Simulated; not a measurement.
# CuO (Tenorite) (C2/c): further runs

Aim: see how the results for CuO (Tenorite) move with the level of theory and the settings. Levels: revPBE+D3(BJ), PBE. Tasks: relaxation of cell and atoms, single point.

Everything below comes from runs of the program. Logs are shortened: lines on timing, memory, paths and dates and some standing lists are left out, and cuts for length are marked.

### 1 The structure

Symmetry: C2/c, No. 15, monoclinic system. The conventional cell has a = 4.684 Å, b = 3.423 Å, c = 5.129 Å, α = 90.00°, β = 99.54°, γ = 90.00°. Cu (site symmetry -1) has 4 O at 1.95 to 1.96 Å as nearest neighbours. Around O (site symmetry 2) lie 4 Cu at 1.95 to 1.96 Å.

### 2 Relaxation of cell and atoms, revPBE+D3(BJ)

input.yaml reads:

```yaml
crystal:
  lattice:
    - [2.34185, -1.7113, 0.0]
    - [2.34185, 1.7113, 0.0]
    - [-0.8500274268, 0.0, 5.0578693947]
  atoms:
    - { symbol: Cu, position: [0.5, 0.0, 0.5] }
    - { symbol: Cu, position: [0.0, 0.5, 0.0] }
    - { symbol: O, position: [0.4184, 0.5816, 0.75] }
    - { symbol: O, position: [0.5816, 0.4184, 0.25] }
hamiltonian:
  xc: revpbe
  pseudopotentials: { kind: paw }
  dispersion: d3bj
kpoints:
  mp_grid: { grid: [10, 10, 5] }
scf:
  occupations: { method: fermi_dirac, width: 0.05 }
output:
  forces: true
  stress: true
  write_density: true
  write_potential: true
  elf: true
  volumetric_format: npy
relax:
  f_tol: 0.01
  max_steps: 40
  cell: { stress_tol: 0.05 }
```

Potentials or basis: built-in PAW.

Run with:

```bash
$ dft run input.yaml --threads 2 --pin off --max-ram 5120MiB --backend cpu --events-out ev --progress --plain --runs-dir out
```

The log of the run:

```text
Warning: RAYON_NUM_THREADS=2 ignored (pool sized by the plan → 2); use --threads N
Engine: dft, aarch64-unknown-linux-gnu
Pseudopotentials: kind: paw
Pseudopotential: Cu, paw, valence charge 19, recommended cutoff 420 eV (normal), Cu.paw
Pseudopotential: O, paw, valence charge 6, recommended cutoff 420 eV (normal), O.paw
Functional definition: revPBE
  parameter kappa = 1.245
  parameter beta = 0.06672455060314922
  exchange = pbe_x(kappa = kappa, mu = beta*pi^2/3)
  correlation = pbe_c(beta = beta)
Crystal: 4 atoms, lattice volume = 40.540 Å³
Basis set: ecut = 420 eV, 787 PW (Γ), exchange–correlation on 40×40×72 points (8 copies of the dense FFT grid, shifted against one another)
Bands: 30, of which v1, the nominal top of the filled ones, is band 25 counted from 1 (24 counted from 0)
Symmetry: 4 space group operations
Space group: C2/c (ITA 15), of the structure as read, at distance tolerance 3.4e-5 Å
k-points: 141 of 500
Non-local potential: Cu, projectors of the file, l = 0: 3, l = 1: 2, l = 2: 3, l = 3: 1
Non-local potential: O, projectors of the file, l = 0: 2, l = 1: 2, l = 2: 1
PAW form: soft (Blöchl's): semilocal exchange-correlation on the pseudo side does not see the compensation charge
PAW frozen core: Cu, regenerated for the run's functional, and the local potential with it (the file was generated under x = pbe(κ = 0.804, μ = 0.2195149727645171), c = pbe(β = 0.06672455060314922))
PAW frozen core: O, regenerated for the run's functional, and the local potential with it (the file was generated under x = pbe(κ = 0.804, μ = 0.2195149727645171), c = pbe(β = 0.06672455060314922))
PAW one-centre angular grid: Cu, 590 points (default); XC on 64 Gauss nodes
PAW one-centre angular grid: O, 110 points (default); XC on 64 Gauss nodes
Initial density: superposition of atomic densities (neutral atoms: chi_scale 0, normalization atom), corrected by the library's trained network
Initial wavefunctions: pseudopotential atomic-orbital guess
Functional: x = revpbe(κ = 1.245, μ = 0.2195149727645171), c = pbe(β = 0.06672455060314922)
SCF iter   1: F=—  HF=-14394.442280 eV  |F-HF|=—  |Δ(HF+E_count)|=         —  Δρ=7.43e-3  dr2=9.37e-3  ethr=1.77e-3  ⟨swp⟩=5.8  Hψ=14770  notcnv=0
preconditioner: auto → Kerker (q_TF=auto, 2.825 Å⁻¹)  [metal: Δε(μ)=0.009 eV  Ē_g=11.333 eV  σ=0.050 eV  W_gap=0.05  n_scr=20 (ndim 8)  ℏωp=34.0 eV  f_vac=0.000  D(μ)=2.37/eV (n_scr^D=26)]
SCF iter   2: F=—  HF=-14394.440364 eV  |F-HF|=—  |Δ(HF+E_count)|=   1.92e-3  Δρ=2.66e-3  dr2=1.37e-3  ethr=1.87e-5  ⟨swp⟩=2.0  Hψ=8043  notcnv=0
SCF iter   3: F=—  HF=-14394.440168 eV  |F-HF|=—  |Δ(HF+E_count)|=   1.96e-4  Δρ=1.33e-3  dr2=5.18e-4  ethr=2.73e-6  ⟨swp⟩=2.0  Hψ=6422  notcnv=0
SCF iter   4: F=—  HF=-14394.440084 eV  |F-HF|=—  |Δ(HF+E_count)|=   8.42e-5  Δρ=3.58e-4  dr2=6.05e-5  ethr=1.04e-6  ⟨swp⟩=2.4  Hψ=6669  notcnv=0
SCF iter   5: F=—  HF=-14394.440106 eV  |F-HF|=—  |Δ(HF+E_count)|=   2.20e-5  Δρ=1.28e-4  dr2=5.40e-6  ethr=1.21e-7  ⟨swp⟩=2.5  Hψ=6779  notcnv=0
SCF iter   6: F=—  HF=-14394.440109 eV  |F-HF|=—  |Δ(HF+E_count)|=   2.38e-6  Δρ=2.51e-5  dr2=2.10e-7  ethr=1.08e-8  ⟨swp⟩=2.0  Hψ=6335  notcnv=0
SCF iter   7: F=-14394.440109 eV  HF=-14394.440109 eV  |F-HF|=2.13e-8  |Δ(HF+E_count)|=   2.79e-7  Δρ=1.36e-5  dr2=6.80e-8  ethr=2.00e-10  ⟨swp⟩=7.2  Hψ=25332  notcnv=0
SCF 1 converged in 7 iterations: F = -14394.440109 eV  dr2 = 6.80e-8
relax step   1: F+E_penalty+E_count = -14394.44010883 eV  Δ(F+E_penalty+E_count) = +0.000e0 eV  max|allowed force component| = 2.142e-1 eV/Å  Δτ_max = 0.0000 Å  P = +0.895 GPa  Ω = 40.540 Å³  (7 SCF iters, dr2 threshold 1.00e-7 eV, accepted)
Crystal: 4 atoms, lattice volume = 40.920 Å³
Basis set: ecut = 420 eV, 799 PW (Γ), exchange–correlation on 40×40×72 points (8 copies of the dense FFT grid, shifted against one another)
Initial density: handed on by an earlier stage of this run
Initial wavefunctions: those handed on with the density
iter 1 solved again at ethr=9.23e-7 eV; its pass at ethr=3.10e-3 eV (dr2=4.61e-4 eV) is discarded
SCF iter   1: F=—  HF=-14394.448406 eV  |F-HF|=—  |Δ(HF+E_count)|=         —  Δρ=2.04e-3  dr2=4.84e-4  ethr=9.23e-7  ⟨swp⟩=2.3  Hψ=22430  notcnv=0
preconditioner: auto → Kerker (q_TF=auto, 2.821 Å⁻¹)  [metal: Δε(μ)=0.006 eV  Ē_g=11.264 eV  σ=0.050 eV  W_gap=0.03  n_scr=20 (ndim 8)  ℏωp=33.8 eV  f_vac=0.001  D(μ)=2.40/eV (n_scr^D=26)]
SCF iter   2: F=—  HF=-14394.448389 eV  |F-HF|=—  |Δ(HF+E_count)|=   1.75e-5  Δρ=1.05e-3  dr2=1.36e-4  ethr=9.23e-7  ⟨swp⟩=1.0  Hψ=4230  notcnv=0
SCF iter   3: F=—  HF=-14394.448454 eV  |F-HF|=—  |Δ(HF+E_count)|=   6.53e-5  Δρ=1.79e-4  dr2=1.04e-5  ethr=2.72e-7  ⟨swp⟩=2.5  Hψ=6654  notcnv=0
SCF iter   4: F=—  HF=-14394.448456 eV  |F-HF|=—  |Δ(HF+E_count)|=   1.64e-6  Δρ=1.25e-4  dr2=3.85e-6  ethr=2.09e-8  ⟨swp⟩=2.3  Hψ=6837  notcnv=0
[... 222 lines left out ...]
SCF iter   7: F=—  HF=-14394.513144 eV  |F-HF|=—  |Δ(HF+E_count)|=  8.00e-11  Δρ=5.01e-7  dr2=7.76e-11  ethr=2.07e-12  ⟨swp⟩=1.4  Hψ=5002  notcnv=0
SCF iter   8: F=-14394.513144 eV  HF=-14394.513144 eV  |F-HF|=5.46e-12  |Δ(HF+E_count)|=  5.46e-12  Δρ=4.62e-8  dr2=5.97e-13  ethr=1.00e-12  ⟨swp⟩=5.0  Hψ=18019  notcnv=0
SCF 20 converged in 8 iterations: F = -14394.513144 eV  dr2 = 5.97e-13
relax step  20: F+E_penalty+E_count = -14394.51314443 eV  Δ(F+E_penalty+E_count) = -8.896e-4 eV  max|allowed force component| = 3.381e-3 eV/Å  Δτ_max = 0.0000 Å  P = +0.009 GPa  Ω = 43.457 Å³  stress off target by 1.33e-1 GPa  SCF on the basis re-selected at this cell (its energy is not comparable with the rows above)  (8 SCF iters)
basis re-selected at this cell: Δ(F+E_penalty+E_count) = -8.896e-4 eV, ΔP = +0.018 GPa vs the last step (what re-selecting the basis moved, of the pressure what is left beyond the Pulay correction that the steps carried, after the strain that the cell walked since its last selection, with what the two solves' SCF thresholds leave and, on support functions, any second-order correction that the steps lacked; it is no measure of the basis error at this ecutwfc). This SCF's stress stands 1.33e-1 GPa from its target on what of the cell is left free (relax.cell.stress_tol is 5.00e-2 GPa) and its largest allowed force component is 3.38e-3 eV/Å (relax.f_tol is 1.00e-2 eV/Å): not within both, so this SCF does not close the relaxation
Crystal: 4 atoms, lattice volume = 43.463 Å³
Basis set: ecut = 420 eV, 833 PW (Γ), exchange–correlation on 40×40×72 points (8 copies of the dense FFT grid, shifted against one another)
iter 1 solved again at ethr=1.43e-7 eV; its pass at ethr=3.10e-3 eV (dr2=7.13e-5 eV) is discarded
SCF iter   1: F=—  HF=-14394.513521 eV  |F-HF|=—  |Δ(HF+E_count)|=         —  Δρ=8.26e-4  dr2=7.36e-5  ethr=1.43e-7  ⟨swp⟩=2.0  Hψ=22694  notcnv=0
[... 35 lines left out ...]
SCF iter   2: F=—  HF=-14394.513499 eV  |F-HF|=—  |Δ(HF+E_count)|=   1.75e-4  Δρ=8.20e-5  dr2=1.23e-6  ethr=6.01e-8  ⟨swp⟩=2.0  Hψ=6306  notcnv=0
SCF iter   3: F=—  HF=-14394.513503 eV  |F-HF|=—  |Δ(HF+E_count)|=   4.35e-6  Δρ=3.00e-5  dr2=1.67e-7  ethr=2.46e-9  ⟨swp⟩=2.0  Hψ=6634  notcnv=0
SCF iter   4: F=—  HF=-14394.513503 eV  |F-HF|=—  |Δ(HF+E_count)|=   4.61e-8  Δρ=1.25e-5  dr2=3.36e-8  ethr=3.34e-10  ⟨swp⟩=2.0  Hψ=6516  notcnv=0
SCF iter   5: F=-14394.513503 eV  HF=-14394.513503 eV  |F-HF|=4.91e-11  |Δ(HF+E_count)|=   1.13e-8  Δρ=1.67e-6  dr2=7.58e-10  ethr=1.68e-11  ⟨swp⟩=6.9  Hψ=23560  notcnv=0
SCF 24 converged in 5 iterations: F = -14394.513503 eV  dr2 = 7.58e-10
relax step  24: F+E_penalty+E_count = -14394.51350340 eV  Δ(F+E_penalty+E_count) = -4.719e-5 eV  max|allowed force component| = 3.285e-4 eV/Å  Δτ_max = 0.0031 Å  P = +0.000 GPa  Ω = 43.479 Å³  energy of the carried Pulay correction = -1.341e-5 eV  (5 SCF iters, dr2 threshold 8.42e-9 eV, accepted)
iter 1 solved again at ethr=7.39e-8 eV; its pass at ethr=3.10e-3 eV (dr2=3.70e-5 eV) is discarded
SCF iter   1: F=—  HF=-14394.513494 eV  |F-HF|=—  |Δ(HF+E_count)|=         —  Δρ=2.05e-4  dr2=4.27e-7  ethr=7.39e-8  ⟨swp⟩=3.0  Hψ=26161  notcnv=0
SCF iter   2: F=—  HF=-14394.513559 eV  |F-HF|=—  |Δ(HF+E_count)|=   6.47e-5  Δρ=1.14e-5  dr2=3.20e-8  ethr=8.54e-10  ⟨swp⟩=2.0  Hψ=6848  notcnv=0
SCF iter   3: F=—  HF=-14394.513559 eV  |F-HF|=—  |Δ(HF+E_count)|=   8.55e-9  Δρ=1.42e-5  dr2=4.46e-8  ethr=6.41e-11  ⟨swp⟩=2.0  Hψ=7774  notcnv=0
SCF iter   4: F=—  HF=-14394.513559 eV  |F-HF|=—  |Δ(HF+E_count)|=   1.59e-8  Δρ=1.46e-6  dr2=5.56e-10  ethr=6.41e-11  ⟨swp⟩=2.0  Hψ=7484  notcnv=0
SCF iter   5: F=—  HF=-14394.513559 eV  |F-HF|=—  |Δ(HF+E_count)|=  1.16e-10  Δρ=4.54e-7  dr2=5.51e-11  ethr=1.11e-12  ⟨swp⟩=2.0  Hψ=5410  notcnv=0
SCF iter   6: F=-14394.513559 eV  HF=-14394.513559 eV  |F-HF|=5.46e-12  |Δ(HF+E_count)|=  7.28e-12  Δρ=1.17e-7  dr2=3.97e-12  ethr=1.00e-12  ⟨swp⟩=5.0  Hψ=18086  notcnv=0
SCF 25 converged in 6 iterations: F = -14394.513559 eV  dr2 = 3.97e-12
relax step  25: F+E_penalty+E_count = -14394.51355859 eV  Δ(F+E_penalty+E_count) = -5.519e-5 eV  max|allowed force component| = 2.364e-4 eV/Å  Δτ_max = 0.0000 Å  P = +0.001 GPa  Ω = 43.479 Å³  stress off target by 2.77e-2 GPa  SCF on the basis re-selected at this cell (its energy is not comparable with the rows above)  (6 SCF iters)
basis re-selected at this cell: Δ(F+E_penalty+E_count) = -5.519e-5 eV, ΔP = +0.001 GPa vs the last step (what re-selecting the basis moved, of the pressure what is left beyond the Pulay correction that the steps carried, after the strain that the cell walked since its last selection, with what the two solves' SCF thresholds leave and, on support functions, any second-order correction that the steps lacked; it is no measure of the basis error at this ecutwfc). This SCF's stress stands 2.77e-2 GPa from its target on what of the cell is left free (relax.cell.stress_tol is 5.00e-2 GPa) and its largest allowed force component is 2.36e-4 eV/Å (relax.f_tol is 1.00e-2 eV/Å): within both
SCF converged after 6 iterations
Free energy (F): -14394.513559 eV
Harris-Foulkes:  -14394.513559 eV  (|F-HF|=5.46e-12)
Internal energy: -14394.492417 eV  (E = F + TS)
E sigma→0 (E₀):  -14394.502988 eV
Entropy (-TS):   -0.021141 eV (-5.285 meV/atom)
Fermi energy:    11.331711 eV
--- Per-component energies (eV) ---
  E_band       = -908.024153
  E_kinetic    = 942.972221
  E_local      = -10081.681540  (includes V_loc(G=0)·N_el)
  E_nonlocal   = 874.591872
  E_hartree    = 4368.452571
  E_xc         = -324.524415
  E_vxc        = -415.882392  (∫ρ·V_xc dr)
  E_paw        = -3647.070634  (= ΣΔE_a)
  E_vpaw       = -964.935243  (= ΣTr[D̂ρ^β])
  E_aug_tail   = 0.005578  (compensation charges beyond the density's cutoff)
  E_ewald      = -6525.068539
  E_disp       = -2.078678  (pairwise vdW)
  E_core_change = -0.090853  (= ΣΔE_core)
  E_smearing   = -0.021141  (= −TS)
  E_closure    = -0.000000  (closes the sum)
  Σ components = -14394.513559   (vs F -14394.513559, Δ=0.00e0)
--- Forces (eV/Å), atoms counted from 1 ---
  atom   1  Cu     0.00000000    -0.00000000     0.00000000
  atom   2  Cu     0.00000000     0.00000000    -0.00000000
  atom   3  O      0.00000000    -0.00023638    -0.00000000
  atom   4  O      0.00000000     0.00023638     0.00000000
  max |Σ_I F_I| component: 1.26e-29 eV/Å
--- Stress (GPa, compression-positive) ---
       -0.025160      -0.000000       0.000110
       -0.000000       0.027653      -0.000000
        0.000110      -0.000000       0.001409
  P = ⅓ Tr σ = 0.0013 GPa (0.013 kbar)
--- Band table (eV; the first three rows and the last of 141) ---
  k-point 0: bands = ["-101.5340", "-101.5337", "-58.9723", "-58.9723", "-58.9373", "-58.9314", "-58.6395", "-58.6394", "-8.7003", "-7.4036", "3.0455", "5.8183", "5.8326", "7.5251", "7.8453", "7.8473", "7.9581", "8.2537", "8.6525", "8.9016", "8.9072", "8.9362", "9.0214", "9.3409", "12.0043", "12.0218", "12.8032", "17.5142", "18.6769", "24.8913"]
  k-point 1: bands = ["-101.5340", "-101.5337", "-58.9723", "-58.9723", "-58.9368", "-58.9320", "-58.6395", "-58.6394", "-8.5959", "-7.5528", "3.4307", "5.8360", "5.8479", "7.2936", "7.6507", "7.6510", "7.7061", "7.9562", "8.8324", "8.9443", "9.0132", "9.2123", "9.2193", "9.2520", "11.8387", "11.8545", "13.3170", "16.5791", "19.9334", "25.0101"]
  k-point 2: bands = ["-101.5339", "-101.5338", "-58.9723", "-58.9723", "-58.9353", "-58.9335", "-58.6395", "-58.6395", "-8.3070", "-7.9121", "4.4708", "5.8689", "5.8737", "5.8953", "7.4271", "7.4273", "7.7990", "7.9182", "8.9276", "8.9656", "8.9918", "9.0659", "9.6851", "9.6899", "11.5116", "11.5195", "14.3439", "15.4391", "21.9066", "23.9803"]
  k-point 140: bands = ["-101.5325", "-101.5325", "-58.9854", "-58.9846", "-58.9320", "-58.9319", "-58.6499", "-58.6494", "-7.3733", "-7.2402", "5.1185", "5.1485", "5.6954", "5.7528", "5.7815", "5.8294", "8.2614", "8.5154", "8.9786", "8.9792", "9.2854", "9.2876", "9.9631", "9.9648", "10.4805", "11.3065", "14.7340", "16.0399", "21.8949", "21.9729"]
--- Relaxed structure (19 steps of the walk, 19 accepted, 6 SCFs on fresh bases) ---
  F+E_penalty+E_count = -14394.51355859 eV   max|allowed force component| = 2.364e-4 eV/Å   (the final SCF, on the basis selected at the relaxed cell)
  cell:  # Å, volume = 43.4785 Å³
    - [2.052211021415655, -2.043613357018161, 0.15823936158317697]
    - [2.052211021415655, 2.043613357018161, 0.15823936158317697]
    - [-0.4031349701288003, 2.09966528185876e-17, 5.1524299125098185]
  atoms:
    - { symbol: Cu, position: [0.49999999999999994, -6.938893903907228e-18, 0.5] }
    - { symbol: Cu, position: [1.8431436932253575e-17, 0.49999999999999994, 1.734723475976807e-18] }
    - { symbol: O, position: [0.4996615098188346, 0.5003384901811655, 0.7499999999999999] }
    - { symbol: O, position: [0.5003384901811653, 0.4996615098188345, 0.24999999999999997] }
```

Run time: 100 s. Hardware: 2 threads of Arm Neoverse V2, shared host; peak memory 0.43 GiB.

What came out:

- Free energy: -14394.5136 eV
- Relaxed volume: 10.87 Å³/atom
- Relaxed cell: a = 2.901 Å, b = 2.901 Å, c = 5.168 Å, α = 90.05°, β = 90.05°, γ = 89.59°
- Space group after relaxing (to 0.05 Å): P4_2/mmc (No. 131)
- Energy gained by relaxing: 18.4 meV/atom
- Ionic steps: 25
- Pressure after relaxing: 0.0 GPa
- Band gap on the k mesh: none (metal or under the smearing width)

Step by step:
| step | energy change (eV) | largest force (eV/Å) | volume (Å³) |
| --- | --- | --- | --- |
| 1 | 0.0000 | 0.2142 | 40.54 |
| 2 | -0.0083 | 0.1898 | 40.92 |
| 3 | -0.0239 | 0.0894 | 41.61 |
| 4 | -0.0263 | 0.0162 | 42.10 |
| 5 | -0.0297 | 0.0012 | 42.10 |
| 6 | -0.0295 | 0.0005 | 42.20 |
| 7 | -0.0295 | 0.0002 | 42.21 |
| 8 | -0.0476 | 0.0014 | 42.21 |
| 9 | -0.0540 | 0.0035 | 42.72 |
| 10 | -0.0546 | 0.0202 | 43.19 |
| 11 | -0.0556 | 0.0018 | 43.04 |
| 12 | -0.0555 | 0.0002 | 43.07 |
| 13 | -0.0651 | 0.0007 | 43.07 |
| 14 | -0.0679 | 0.0034 | 43.28 |
| 15 | -0.0681 | 0.0010 | 43.36 |
| 16 | -0.0681 | 0.0002 | 43.37 |
| 17 | -0.0713 | 0.0009 | 43.37 |
| 18 | -0.0722 | 0.0044 | 43.45 |
| 19 | -0.0721 | 0.0030 | 43.46 |
| 20 | -0.0730 | 0.0034 | 43.46 |
| 21 | -0.0733 | 0.0018 | 43.46 |
| 22 | -0.0732 | 0.0015 | 43.47 |
| 23 | -0.0733 | 0.0014 | 43.47 |
| 24 | -0.0734 | 0.0003 | 43.48 |
| 25 | -0.0735 | 0.0002 | 43.48 |

Final structure:
```xyz
4
Lattice="2.0522 -2.0436 0.1582 2.0522 2.0436 0.1582 -0.4031 0.0000 5.1524" Properties=species:S:1:pos:R:3 pbc="T T T"
Cu    0.8245   -1.0218    2.6553
Cu    1.0261    1.0218    0.0791
O     1.7499    0.0014    4.0226
O     1.9514   -0.0014    1.4463
```

Caveat: the plane-wave basis is chosen anew once the cell has moved, so the energies of steps on either side of that aren't comparable; the pressure holds a Pulay correction of +0.6 GPa for the finite cutoff; the run has no spin polarisation; semilocal functionals often make such compounds metallic where correlation or magnetic order opens a gap, which also shifts bond lengths; pairwise dispersion overbinds metals, which lowers pressure and volume; the PAW data sets come from PBE, with cores solved anew for the run's functional, which leaves a small shift of forces and pressure.

### 3 Single point, PBE

Changes to input.yaml since step 2:

```diff
@@ -11,7 +11,6 @@
 hamiltonian:
-  xc: revpbe
+  xc: pbe
   pseudopotentials: { kind: paw }
-  dispersion: d3bj
 kpoints:
-  mp_grid: { grid: [10, 10, 5] }
+  mp_grid: { grid: [7, 7, 4] }
 scf:
@@ -21,9 +20,2 @@
   stress: true
-  write_density: true
-  write_potential: true
-  elf: true
-  volumetric_format: npy
-relax:
-  f_tol: 0.01
-  max_steps: 40
-  cell: { stress_tol: 0.05 }
+  eigenvalues: true
```

Potentials or basis: built-in PAW.

Run with:

```bash
$ dft run input.yaml --threads 2 --pin off --max-ram 5120MiB --backend cpu --events-out ev --progress --plain --runs-dir out
```

Wall time 1.9 s (2 threads of Arm Neoverse V2, shared host); peak memory 0.34 GiB.

It converged, with:

```
Free energy            : -14382.3608 eV
Pressure               : 5.8 GPa
Largest force          : 0.283 eV/Å
Band gap on the k mesh : none (metal or under the smearing width)
```

Forces in eV/Å, atoms in the order of the input:
```
Cu   0.000  0.000  0.000
Cu   0.000  0.000  0.000
O    0.000 -0.283  0.000
O    0.000  0.283  0.000
```

Stress tensor (GPa, compression positive):
```
 5.48  0.00 -1.10
 0.00  6.96  0.00
-1.10  0.00  4.81
```

Levels at points of the mesh, in eV from the Fermi level:
```
            k point  band 23  band 24  band 25  band 26  band 27  band 28
 (0.00, 0.00, 0.00)    -2.17    -1.67     0.20     0.93     1.68     5.99
(0.00, 0.00, -0.50)    -1.53    -1.53     0.23     0.23     3.89     3.89
```

Caveat: the pressure holds a Pulay correction of +0.7 GPa for the finite cutoff; the run has no spin polarisation; semilocal functionals often make such compounds metallic where correlation or magnetic order opens a gap, which also shifts bond lengths.
